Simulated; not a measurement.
**BeCN2: input, output and frames of a trajectory**

The calculation used DFT PBE, scalar-relativistic, plane waves, PAW. The runs took a 420 eV cutoff, a shifted (0.5, 0.5, 0.5 steps) 2×2×2 mesh and Fermi–Dirac smearing (0.039 eV). The mesh is coarse. No spin polarisation.

16 atoms, starting at 1.01 times the perfect crystal's volume (space group I-42d, the cell as given, not relaxed at this level); Langevin thermostat and barostat at 450 K (friction 0.05 fs⁻¹), target pressure 2 GPa; 150 steps of 0.75 fs. The run is short and not equilibrated. The steps keep the starting cell's plane waves.

Self-consistency was reached.

Command:
```bash
dft run input.yaml --threads 4 --pin off --max-ram 5120MiB --backend cpu --events-out ev --progress --plain --runs-dir out
```

Input:
```yaml
crystal:
  lattice:
    - [1.8825849338, -1.8825849338, 3.4867162229]
    - [1.8825849338, -1.8825849338, -3.4867162229]
    - [3.7651698676, 3.7651698676, 0.0]
  atoms:
    - { symbol: Be, position: [0.0, 0.0, 0.0] }
    - { symbol: Be, position: [0.5, 0.5, 0.5] }
    - { symbol: Be, position: [0.0, 0.5, 0.25] }
    - { symbol: Be, position: [0.5, 0.0, 0.75] }
    - { symbol: C, position: [0.5, 0.5, 0.0] }
    - { symbol: C, position: [0.0, 0.0, 0.5] }
    - { symbol: C, position: [0.5, 0.0, 0.25] }
    - { symbol: C, position: [0.0, 0.5, 0.75] }
    - { symbol: "N", position: [0.147576505, 0.897576505, 0.272576505] }
    - { symbol: "N", position: [0.647576505, 0.397576505, 0.772576505] }
    - { symbol: "N", position: [0.647576505, 0.897576505, 0.477423495] }
    - { symbol: "N", position: [0.147576505, 0.397576505, 0.977423495] }
    - { symbol: "N", position: [0.602423495, 0.852423495, 0.022576505] }
    - { symbol: "N", position: [0.102423495, 0.352423495, 0.522576505] }
    - { symbol: "N", position: [0.602423495, 0.352423495, 0.227423495] }
    - { symbol: "N", position: [0.102423495, 0.852423495, 0.727423495] }
basis:
  ecutwfc: 420
kpoints:
  mp_grid: { grid: [2, 2, 2], shift: [0.5, 0.5, 0.5] }
hamiltonian:
  xc: pbe
scf:
  occupations: { method: fermi_dirac, width: 0.0388 }
  lower_state_search: "off"
  convergence: { dr2_threshold: 1.0e-07 }
output:
  forces: true
  stress: true
md:
  timestep: 0.75
  n_steps: 150
  ensemble: npt_langevin
  temperature: 450.0
  initial_velocities: maxwell_boltzmann
  seed: 99165
  friction: 0.05
  pressure: 2.0
```

Output (its end):
```
...
E sigma→0 (E₀):  -4451.339337 eV
Fermi energy:    12.485693 eV
--- Per-component energies (eV) ---
  E_band       = 129.515270
  E_kinetic    = 1511.413473
  E_local      = -1768.030050  (includes V_loc(G=0)·N_el)
  E_nonlocal   = 487.982030
  E_hartree    = 510.676810
  E_xc         = -755.141054
  E_vxc        = -937.191103  (∫ρ·V_xc dr)
  E_paw        = -1654.458841  (= ΣΔE_a)
  E_vpaw       = -186.014031  (= ΣTr[D̂ρ^β])
  E_aug_tail   = 0.000820  (compensation charges beyond the density's cutoff)
  E_ewald      = -2783.782525
  E_smearing   = -0.000000  (= −TS)
  E_closure    = -0.000000  (closes the sum)
  Σ components = -4451.339337   (vs F -4451.339337, Δ=0.00e0)
--- Forces (eV/Å), atoms counted from 1 ---
  atom   1  Be     1.19377188    -0.32732324    -0.08001694
  atom   2  Be     0.45788359    -0.58794142    -0.58370494
  atom   3  Be    -0.86680165     0.70466634    -1.66332652
  atom   4  Be     1.26670967    -0.01168972     0.42682075
  atom   5  C      0.68488646    -0.97715456     1.01111389
  atom   6  C      1.49832246     0.85342681    -0.26178273
  atom   7  C      2.81447564    -0.50421147    -1.14923975
  atom   8  C     -2.53585999     0.44394545     1.41681045
  atom   9  N     -0.32887927    -0.88987351    -0.96687201
  atom  10  N      3.13947764    -1.86090227     0.83311972
  atom  11  N     -0.91151461    -0.98777363     2.84621915
  atom  12  N      0.59345350     0.70351926    -0.29682399
  atom  13  N     -1.65229761     2.32858640    -0.22230961
  atom  14  N     -1.09873745     0.65830400    -0.02007972
  atom  15  N     -2.03976277    -0.46466061    -1.65783164
  atom  16  N     -2.21513852     0.91907513     0.36789882
  max |Σ_I F_I| component: 1.10e-5 eV/Å
--- Stress (GPa, compression-positive) ---
       -5.163800       0.786556       0.454600
        0.786584      -1.140801      -0.625539
        0.454620      -0.625523       1.637076
  P = ⅓ Tr σ = -1.5558 GPa (-15.558 kbar)
--- MD trajectory: 150 steps, t = 0.0 → 112.5 fs ---
  final state: T = 440.6 K   F+E_penalty+E_count = -4451.33769338 eV   E_kin = 0.911209 eV
  conserved energy: peak-to-peak 4.541e-3 eV (2.838e-4 eV/atom) over 112.5 fs
  cell: V = 99.7277 Å³ at the end; means of 151 rows, the approach among them: V = 98.8746 Å³, P_inst = 3.2257 GPa
  mean static stress (GPa): xx 1.8943  yy 2.6244  zz 2.4023  yz -0.0447  xz -0.3436  xy -1.2249
  the result is of one more SCF, on plane waves selected at the last cell: its energy does not rank with the rows'
```

Frames along the run (Å, eV/Å; dE is the potential energy from the first frame):

```xyz
16
Lattice="1.883 -1.883 3.487 1.883 -1.883 -3.487 3.765 3.765 0.000" Properties=species:S:1:pos:R:3:forces:R:3 pbc="T T T" time_fs=0.00 dE_eV=0.0000 T_K=422
Be    0.000    0.000    0.000    0.000    0.000   -0.027
Be    3.765    0.000    0.000    0.000    0.000   -0.027
Be    1.883    0.000   -1.743    0.000    0.000   -0.027
Be    3.765    1.883    1.743    0.000    0.000   -0.027
C     1.883   -1.883    0.000    0.000    0.000    0.066
C     1.883    1.883    0.000    0.000    0.000    0.066
C     1.883    0.000    1.743    0.000    0.000    0.066
C     3.765    1.883   -1.743    0.000    0.000    0.066
N     2.994   -0.941   -2.615    0.114    0.082   -0.020
N     4.876    0.941    0.872    0.114    0.082   -0.020
N     4.706   -1.111   -0.872   -0.082   -0.114   -0.020
N     4.706    2.654   -0.872   -0.082   -0.114   -0.020
N     2.824   -2.654   -0.872    0.082    0.114   -0.020
N     2.824    1.111   -0.872    0.082    0.114   -0.020
N     2.654   -0.941    0.872   -0.114   -0.082   -0.020
N     4.536    0.941   -2.615   -0.114   -0.082   -0.020
16
Lattice="1.880 -1.880 3.481 1.880 -1.880 -3.481 3.759 3.759 0.000" Properties=species:S:1:pos:R:3:forces:R:3 pbc="T T T" time_fs=9.00 dE_eV=0.8029 T_K=164
Be    0.022    0.027    0.007   -0.388   -0.465   -0.674
Be    3.752    0.033    0.010    0.626   -1.008    0.797
Be    1.923   -0.055   -1.695   -0.345    0.521   -0.735
Be    3.653    1.792    1.752    1.870    2.197   -0.682
C     1.908   -1.840   -0.008   -0.288   -1.771    0.982
C     1.907    1.875   -0.008   -1.062    0.484    0.308
C     1.918   -0.053    1.735   -2.220    2.091    0.826
C     3.746    1.895   -1.721    0.873   -0.970   -0.324
N     3.000   -0.962   -2.663    0.661    0.890    1.303
N     4.870    0.930    0.935   -0.298    0.674   -1.073
N     4.671   -1.106   -0.876    0.121   -1.101    0.480
N     4.726    2.605   -0.854   -0.661    1.534   -0.019
N     2.839   -2.629   -0.888   -0.782   -0.788    0.840
N     2.851    1.086   -0.827   -0.525    1.037   -1.041
N     2.631   -0.935    0.937    2.191   -1.395   -2.023
N     4.518    1.001   -2.656    0.226   -1.929    1.035
16
Lattice="1.880 -1.880 3.481 1.880 -1.880 -3.481 3.759 3.759 0.000" Properties=species:S:1:pos:R:3:forces:R:3 pbc="T T T" time_fs=17.25 dE_eV=0.7522 T_K=367
Be    0.046    0.017   -0.034   -0.675   -0.176    0.248
Be    3.723    0.020    0.082    0.763   -0.606   -0.415
Be    1.982   -0.045   -1.674   -1.059    0.408   -0.964
Be    3.663    1.788    1.737    1.186    1.765    0.066
C     1.913   -1.892    0.012   -0.319    0.047    0.574
C     1.925    1.894   -0.002   -1.828   -0.068   -0.119
C     1.864   -0.004    1.748    0.377   -0.001   -0.335
C     3.725    1.870   -1.719    2.179    0.328   -0.527
N     3.028   -0.930   -2.692   -0.560   -0.473    2.073
N     4.879    0.928    0.915   -0.320    0.131   -0.294
N     4.610   -1.093   -0.838    1.920   -0.435   -0.755
N     4.738    2.645   -0.828   -0.272   -0.458   -0.905
N     2.845   -2.626   -0.892   -1.613   -1.376    0.492
N     2.887    1.123   -0.838   -1.600    0.032   -0.119
N     2.664   -0.965    0.912    0.247    0.307    0.276
N     4.492    0.939   -2.638    1.574    0.575    0.704
16
Lattice="1.881 -1.881 3.483 1.881 -1.881 -3.483 3.761 3.761 0.000" Properties=species:S:1:pos:R:3:forces:R:3 pbc="T T T" time_fs=26.25 dE_eV=0.9354 T_K=277
Be    0.031   -0.034   -0.056    0.116    0.353    0.816
Be    3.748   -0.006    0.070   -0.143    0.508   -0.729
Be    2.035   -0.021   -1.739   -1.984    0.777    0.577
Be    3.775    1.867    1.744   -0.696   -0.220   -0.384
C     1.904   -1.965    0.011   -0.312    2.593    0.300
C     1.841    1.941   -0.046    2.102   -2.081    1.616
C     1.858    0.040    1.794    0.741   -1.769   -2.165
C     3.801    1.857   -1.742   -0.020    0.943    0.526
N     3.024   -0.896   -2.663   -0.733   -1.685    0.875
N     4.861    0.928    0.866    1.545   -0.460    0.862
N     4.631   -1.126   -0.821    1.143    1.642   -1.085
N     4.782    2.654   -0.838   -0.558   -0.720   -1.283
N     2.796   -2.682   -0.901    0.848    0.319    0.688
N     2.882    1.162   -0.854   -0.960   -0.806   -0.297
N     2.708   -0.936    0.902   -1.230   -0.934    0.557
N     4.533    0.901   -2.598    0.140    1.540   -0.873
16
Lattice="1.884 -1.884 3.489 1.884 -1.884 -3.489 3.768 3.768 0.000" Properties=species:S:1:pos:R:3:forces:R:3 pbc="T T T" time_fs=34.50 dE_eV=0.6847 T_K=450
Be    0.011   -0.009   -0.042    0.785   -0.434    0.338
Be    3.816   -0.030    0.022   -1.039    0.805    0.084
Be    1.996    0.020   -1.770   -1.525    0.222    1.313
Be    3.801    1.902    1.727   -0.587   -0.911   -0.259
C     1.917   -1.926    0.036   -0.056    0.604   -0.850
C     1.873    1.906    0.003    1.049   -0.538    0.464
C     1.887   -0.004    1.808    0.290   -0.580   -1.663
C     3.846    1.841   -1.754   -1.443    2.209    1.412
N     2.971   -0.904   -2.609    1.961   -1.496   -0.490
N     4.894    0.926    0.865    0.906    0.048    0.607
N     4.711   -1.111   -0.824   -0.257   -0.054   -1.415
N     4.824    2.632   -0.894   -1.672    0.349    0.687
N     2.821   -2.721   -0.902    1.150    1.714    1.159
N     2.842    1.156   -0.846    0.814   -1.164   -0.263
N     2.708   -0.972    0.897   -0.897    0.473   -0.022
N     4.549    0.955   -2.597    0.523   -1.246   -1.102
16
Lattice="1.887 -1.887 3.495 1.887 -1.887 -3.495 3.774 3.774 0.000" Properties=species:S:1:pos:R:3:forces:R:3 pbc="T T T" time_fs=43.50 dE_eV=0.6212 T_K=341
Be    0.068   -0.006    0.001   -0.217    0.335   -0.124
Be    3.832    0.020   -0.009   -0.368   -0.572    0.182
Be    1.912    0.010   -1.711    0.079    0.319   -0.740
Be    3.816    1.868    1.697   -0.091    0.371    0.973
C     1.924   -1.878    0.012    0.695   -0.935   -0.560
C     1.950    1.870    0.057   -1.846    1.601   -0.539
C     1.910   -0.052    1.766    0.434    1.648    0.111
C     3.811    1.900   -1.713   -0.022    0.088   -1.093
N     2.996   -0.920   -2.556    1.853   -0.535   -1.023
N     4.939    0.948    0.896   -0.385    0.170   -0.982
N     4.780   -1.108   -0.857   -0.885   -0.488   -0.393
N     4.806    2.658   -0.934   -1.602   -0.627    2.454
N     2.910   -2.688   -0.894   -1.176    0.028    0.947
N     2.795    1.131   -0.840    2.770   -0.498   -0.246
N     2.671   -0.967    0.867    0.781    0.786    0.012
N     4.585    0.994   -2.641   -0.020   -1.691    1.020
16
Lattice="1.887 -1.887 3.495 1.887 -1.887 -3.495 3.774 3.774 0.000" Properties=species:S:1:pos:R:3:forces:R:3 pbc="T T T" time_fs=51.75 dE_eV=0.7604 T_K=361
Be    0.094   -0.004    0.011   -0.492    0.760    0.087
Be    3.823    0.035   -0.036   -0.161   -0.407    0.177
Be    1.836    0.025   -1.696    1.614    0.525   -1.169
Be    3.850    1.850    1.704   -0.291    0.593    0.187
C     1.974   -1.904   -0.069   -0.813    1.040    1.342
C     1.909    1.945    0.068    0.982   -1.085   -1.002
C     1.919   -0.025    1.741    1.202    1.517   -0.167
C     3.758    1.940   -1.722    1.887   -1.205   -0.704
N     3.075   -0.934   -2.561   -1.410    1.149   -0.721
N     4.973    0.921    0.850   -1.370    1.405   -0.795
N     4.796   -1.105   -0.868   -1.164    0.092   -0.025
N     4.750    2.703   -0.924   -0.419   -1.905    1.654
N     2.905   -2.638   -0.913   -0.384   -1.135    0.676
N     2.812    1.138   -0.830    1.451    0.413   -0.865
N     2.691   -0.917    0.844    0.610   -0.897   -0.254
N     4.623    0.992   -2.651   -1.242   -0.860    1.579
16
Lattice="1.888 -1.888 3.496 1.888 -1.888 -3.496 3.776 3.776 0.000" Properties=species:S:1:pos:R:3:forces:R:3 pbc="T T T" time_fs=60.75 dE_eV=0.8386 T_K=420
Be    0.065    0.022    0.055   -0.292   -0.182   -0.573
Be    3.747    0.030   -0.077    1.095    0.421   -0.118
Be    1.836   -0.010   -1.723    1.211    1.020   -0.400
Be    3.867    1.874    1.738   -0.565    0.178   -0.731
C     2.010   -1.902   -0.119   -3.115    1.018    1.642
C     1.910    1.964    0.040    0.386   -1.190   -1.085
C     1.990    0.047    1.687   -1.077   -0.721    1.034
C     3.755    1.935   -1.801    0.996   -0.846    0.635
N     3.068   -0.892   -2.561   -0.637   -0.113   -1.674
N     4.936    0.945    0.748    0.272    0.434    1.417
N     4.746   -1.073   -0.867    0.732   -0.550   -0.704
N     4.695    2.675   -0.906    1.218    0.385   -0.069
N     2.883   -2.639   -0.954    1.616   -0.445    0.330
N     2.856    1.190   -0.883   -1.437   -0.685   -0.351
N     2.736   -0.915    0.797   -0.449   -0.352    0.337
N     4.576    0.933   -2.614    0.045    1.627    0.311
16
Lattice="1.882 -1.882 3.486 1.882 -1.882 -3.486 3.764 3.764 0.000" Properties=species:S:1:pos:R:3:forces:R:3 pbc="T T T" time_fs=69.00 dE_eV=0.9652 T_K=449
Be    0.032   -0.013    0.101    0.214    0.809   -1.398
Be    3.725    0.072   -0.069    0.878   -0.421   -0.308
Be    1.908    0.049   -1.754   -0.339   -0.217   -0.410
Be    3.812    1.889    1.741   -0.241    0.353   -0.287
C     1.897   -1.822   -0.112    0.402   -1.167    0.583
C     1.931    1.911   -0.029   -1.389    0.819    1.030
C     2.003    0.057    1.694   -2.423   -1.068    0.426
C     3.759    1.911   -1.838   -0.423    0.791    1.641
N     3.068   -0.878   -2.584   -0.461   -0.689   -1.303
N     4.841    1.001    0.720    1.744   -0.743    2.152
N     4.677   -1.060   -0.858    2.770   -0.777   -0.786
N     4.693    2.671   -0.906    0.073    1.672   -0.880
N     2.884   -2.640   -0.974    0.014    0.322    1.596
N     2.829    1.171   -0.897   -0.699    0.460   -0.847
N     2.720   -0.903    0.773   -0.732    0.037    1.010
N     4.531    0.963   -2.559    0.614   -0.180   -2.219
16
Lattice="1.882 -1.882 3.485 1.882 -1.882 -3.485 3.763 3.763 0.000" Properties=species:S:1:pos:R:3:forces:R:3 pbc="T T T" time_fs=78.00 dE_eV=0.8393 T_K=346
Be    0.005    0.027    0.073    0.573    0.489   -1.572
Be    3.770    0.112   -0.095    0.133   -1.312    0.221
Be    1.973    0.100   -1.817   -1.371   -1.040   -0.020
Be    3.719    1.921    1.707    1.582    0.178    0.278
C     1.847   -1.851   -0.108    2.078    0.914    0.964
C     1.899    1.877   -0.023   -0.338    1.565   -0.141
C     1.980    0.005    1.707   -1.095    0.486   -0.486
C     3.759    1.947   -1.794   -0.353    0.809    0.279
N     3.039   -0.919   -2.625    0.362    0.361   -0.235
N     4.834    1.031    0.784    1.400   -0.977   -0.029
N     4.726   -1.077   -0.914    0.683   -0.203    0.662
N     4.692    2.728   -0.927    0.440   -0.302   -0.072
N     2.947   -2.649   -0.969   -2.794   -0.167    1.664
N     2.815    1.170   -0.919    0.757    0.678   -0.047
N     2.728   -0.881    0.784   -0.802   -0.582   -0.173
N     4.557    1.015   -2.584   -1.257   -0.897   -1.294
16
Lattice="1.882 -1.882 3.485 1.882 -1.882 -3.485 3.763 3.763 0.000" Properties=species:S:1:pos:R:3:forces:R:3 pbc="T T T" time_fs=86.25 dE_eV=0.7365 T_K=481
Be   -0.013    0.000   -0.053    0.550    0.262    0.712
Be    3.785    0.110   -0.120    0.086   -0.605    0.449
Be    1.976    0.020   -1.890   -1.004    0.794    1.258
Be    3.756    1.943    1.721    0.356   -0.269   -0.205
C     1.903   -1.857   -0.081    0.641    1.269    0.803
C     1.878    1.919    0.011    0.967   -0.134   -1.429
C     1.962   -0.008    1.702   -0.120    0.679   -0.186
C     3.753    2.020   -1.757   -0.129   -1.782   -1.153
N     3.043   -0.931   -2.662    0.021   -0.833    0.360
N     4.883    1.036    0.844    0.081    0.112   -1.836
N     4.784   -1.106   -0.898   -2.193    1.091   -0.279
N     4.710    2.756   -0.969    1.187   -1.171    0.944
N     2.887   -2.654   -0.918   -1.133    1.019   -0.088
N     2.811    1.226   -0.966    1.082   -1.274    1.448
N     2.739   -0.897    0.788   -1.180   -0.215   -0.568
N     4.509    0.961   -2.614    0.788    1.057   -0.231
16
Lattice="1.881 -1.881 3.484 1.881 -1.881 -3.484 3.762 3.762 0.000" Properties=species:S:1:pos:R:3:forces:R:3 pbc="T T T" time_fs=95.25 dE_eV=1.2526 T_K=515
Be   -0.013    0.026   -0.107    0.321    0.510    0.781
Be    3.790    0.036   -0.173   -0.434    1.129    1.419
Be    1.973    0.011   -1.800   -0.113    1.056   -0.762
Be    3.784    1.967    1.696   -0.560   -0.135   -0.172
C     1.926   -1.785   -0.043   -0.620    0.011   -0.666
C     1.931    1.957    0.000   -2.029   -1.463   -2.131
C     1.974   -0.016    1.699   -2.138    1.643   -0.146
C     3.739    2.032   -1.852    1.710   -1.728    1.496
N     3.045   -0.949   -2.702    0.286    0.781    1.171
N     4.957    1.065    0.819   -3.477    0.389   -1.138
N     4.714   -1.089   -0.875    0.232    0.117   -1.825
N     4.775    2.787   -0.969   -1.568   -1.716    0.757
N     2.779   -2.570   -0.891    2.317   -1.262   -1.497
N     2.825    1.264   -0.970    1.142   -1.353    0.597
N     2.679   -0.916    0.803    1.646    1.118    0.597
N     4.456    1.005   -2.690    3.285    0.905    1.518
16
Lattice="1.877 -1.877 3.477 1.877 -1.877 -3.477 3.755 3.755 0.000" Properties=species:S:1:pos:R:3:forces:R:3 pbc="T T T" time_fs=103.50 dE_eV=0.9736 T_K=729
Be   -0.039    0.066   -0.084    1.044    0.545   -0.679
Be    3.751    0.028   -0.181   -0.167    1.734    1.910
Be    1.979    0.050   -1.738   -0.890    0.402   -1.424
Be    3.749    1.953    1.634    0.068    0.352    0.358
C     1.876   -1.725   -0.035    0.545   -1.669   -1.208
C     1.879    1.917   -0.071    0.414    1.440   -0.725
C     1.940    0.028    1.686   -2.276    1.448    0.189
C     3.801    1.969   -1.912   -0.808    1.058    1.965
N     3.020   -0.899   -2.685   -0.090    0.517   -0.078
N     4.891    1.088    0.747   -1.031   -1.740    1.244
N     4.664   -1.023   -0.935    1.378   -1.686   -0.678
N     4.745    2.742   -0.962   -1.171    0.768   -0.018
N     2.760   -2.551   -0.906    2.121   -0.309   -1.031
N     2.843    1.236   -0.976    0.220   -1.082   -0.217
N     2.667   -0.858    0.851    0.955   -0.358   -1.125
N     4.527    1.044   -2.760   -0.313   -1.419    1.516
16
Lattice="1.888 -1.888 3.497 1.888 -1.888 -3.497 3.776 3.776 0.000" Properties=species:S:1:pos:R:3:forces:R:3 pbc="T T T" time_fs=112.50 dE_eV=1.3130 T_K=441
Be   -0.042    0.101   -0.127    1.194   -0.327   -0.080
Be    3.753    0.125   -0.048    0.458   -0.588   -0.584
Be    1.951    0.060   -1.728   -0.867    0.705   -1.663
Be    3.705    1.980    1.603    1.267   -0.012    0.427
C     1.859   -1.775   -0.113    0.685   -0.977    1.011
C     1.852    1.953   -0.137    1.498    0.853   -0.262
C     1.811    0.100    1.682    2.814   -0.504   -1.149
C     3.864    1.965   -1.920   -2.536    0.444    1.417
N     2.980   -0.827   -2.706   -0.329   -0.890   -0.967
N     4.817    1.114    0.724    3.140   -1.861    0.833
N     4.718   -1.001   -1.061   -0.911   -0.988    2.846
N     4.722    2.736   -0.992    0.594    0.703   -0.297
N     2.843   -2.621   -0.971   -1.652    2.329   -0.222
N     2.893    1.182   -0.987   -1.099    0.659   -0.020
N     2.708   -0.843    0.849   -2.040   -0.465   -1.658
N     4.600    1.014   -2.789   -2.215    0.919    0.368
```

Wall times with 16 atoms in the input: PBE single point, 1.3 s; PBE dynamics run, 2.3 min. They ran on 4 threads (processor not recorded). Each time covers all that its run computed. The program was a development build.
